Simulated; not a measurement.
# AsH₃ on several surfaces: where does it stick?

Plane-wave DFT, PBE+D3(BJ), scalar-relativistic PAW potentials, cutoff 420 eV, no spin-orbit coupling; no spin polarisation. One AsH₃ on the relaxed slab of each surface, relaxed from 2 to 3 starts; the lowest end is kept. E_ads counts from the clean slab and the free molecule, negative is bound, no zero-point or thermal terms.

| surface | area per molecule (Å²) | slab thickness (Å) |
| --- | --- | --- |
| C (Fd-3m)(110), top plane C | 36 | 6.3 |
| Nb (Im-3m)(110), top plane Nb | 30 | 4.6 |
| Ta (Im-3m)(110), top plane Ta | 31 | 4.6 |
| Ir (Fm-3m)(111), top plane Ir | 26 | 4.4 |

**Question.** Order the surfaces by binding, and say what becomes of the molecule.

**Answer.**
| surface | E_ads (eV) | ends as | lowest atom over the slab (Å) |
| --- | --- | --- | --- |
| Nb (Im-3m)(110), top plane Nb | -5.32 | As + H + H + H | 0.85 |
| Ta (Im-3m)(110), top plane Ta | -4.73 | AsH + H + H | 0.89 |
| Ir (Fm-3m)(111), top plane Ir | -3.52 | As + H + H + H | 0.75 |
| C (Fd-3m)(110), top plane C | -2.17 | AsH₂ + H | 0.85 |

**Question.** What does that mean for selective growth or etching at 600 K?

**Answer.** Where it came apart without a barrier in the relaxation, the energy is that of a reaction, and the way back is recombination. The spread of 3.15 eV between the strongest and the weakest surface is 61 k_BT, which favours Nb (Im-3m)(110), top plane Nb. Selectivity in a process also hangs on barriers, coverage, defects and the groups that really cover the surface; few starts were tried, so lower ends can exist.

Spin-orbit coupling, left out, matters for the members with heavy elements. The ideal cut has dangling bonds and almost no gap in C (Fd-3m)(110), top plane C; real faces reconstruct or are closed and bind more weakly. Slabs are thin, meshes coarse (errors of a tenth or two of an eV), and their faces ideal or simply closed, not reconstructed as in a reactor.

Cost: about 430 core-minutes for the runs cited, on Arm Neoverse V2, Intel Xeon 6975P-C (Granite Rapids), Arm Neoverse V1 (shared hosts).